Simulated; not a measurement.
**EuZn: energy and pressure over a range of volumes**

The task here is to estimate one member of a computed series from the others.

Computed with an electronic-structure code (DFT PBE, scalar-relativistic, unless a step's input says otherwise).

## The structure to begin with

It takes space group Pm-3m (No. 221, cubic). Conventional cell: a = 3.808 Å, b = 3.808 Å, c = 3.808 Å, α = 90.00°, β = 90.00°, γ = 90.00°. Eu (site symmetry m-3m) has 8 Zn at 3.30 Å as nearest neighbours. Around Zn (site symmetry m-3m) lie 8 Eu at 3.30 Å.

Coordinates:

```cif
data_structure
_symmetry_space_group_name_H-M 'P 1'
_symmetry_Int_Tables_number 1
_cell_length_a 3.8080
_cell_length_b 3.8080
_cell_length_c 3.8080
_cell_angle_alpha 90.000
_cell_angle_beta 90.000
_cell_angle_gamma 90.000
_cell_volume 55.22
loop_
_atom_site_label
_atom_site_type_symbol
_atom_site_fract_x
_atom_site_fract_y
_atom_site_fract_z
_atom_site_occupancy
Eu1 Eu 0.00000 0.00000 0.00000 1
Zn1 Zn 0.50000 0.50000 0.50000 1
```

The cell is a deposited one (Crystallography Open Database entry 1524569); the temperature and pressure of the measurement aren't taken into account, and nothing was relaxed.

Atoms are numbered in the order of the input: Eu1, Zn2.

The first run:

Contents of input.yaml:

```yaml
crystal:
  lattice:
    - [3.7309251791, 0.0, 0.0]
    - [0.0, 3.7309251791, 0.0]
    - [0.0, 0.0, 3.7309251791]
  atoms:
    - { symbol: Eu, position: [0.0, 0.0, 0.0], spin: 7.0 }
    - { symbol: Zn, position: [0.5, 0.5, 0.5] }
magnetization:
  spin_polarized: true
kpoints:
  mp_grid: { grid: [10, 10, 10] }
scf:
  occupations: { method: fermi_dirac, width: 0.05 }
hamiltonian:
  xc: pbe
  pseudopotentials: { kind: all_electron, lapw: { basis_error: 0.001 } }
output:
  forces: true
  stress: true
  eigenvalues: true
```

Among the steps run: Volume × 0.9405, LAPW; Volume × 0.9405, PAW; Volume × 0.9405, crystal datasets; Volume × 0.98, LAPW; Volume × 0.98, PAW; Volume × 1.02, LAPW; Volume × 1.02, PAW; Volume × 1.06, LAPW; Volume × 1.06, PAW; Volume × 1.06, crystal datasets.

One table of the session follows, with a row left open; its other results are not shown here.

It belongs to the step «Fits». 

```
          method  volume (Å³/atom)  pressure (GPa)  moment Eu1 (μB)
            LAPW            25.967            0.49             6.87
            LAPW            27.057           -0.87             6.89
            LAPW            27.610           -1.44             6.89
            LAPW            28.162           -1.96             6.90
            LAPW            29.266           -2.82             6.92
             PAW            25.967            0.42             6.76
             PAW            27.057           -0.93             6.78
             PAW            27.610           -1.51             6.79
             PAW            28.162           -2.02             6.80
             PAW            29.266           -2.88             6.82
crystal datasets            25.967               ?                ?
crystal datasets            27.610           -1.44             6.79
crystal datasets            29.266           -2.82             6.82
```

Estimate the missing values for crystal datasets, 25.967.

**Answer.** pressure (GPa): 0.49; moment Eu1 (μB): 6.76.

To keep in mind: No U acts on the open f shell, so these are results of the method and may differ from the real material's. Warnings in the runs' records: gradients without spin orbit, crystal datasets made.

Cost: 13 timed runs behind this (inputs of 2 atoms) needed 17 to 70 s of wall time each (median 40 s), on one thread (processor not recorded). The program was a development build.
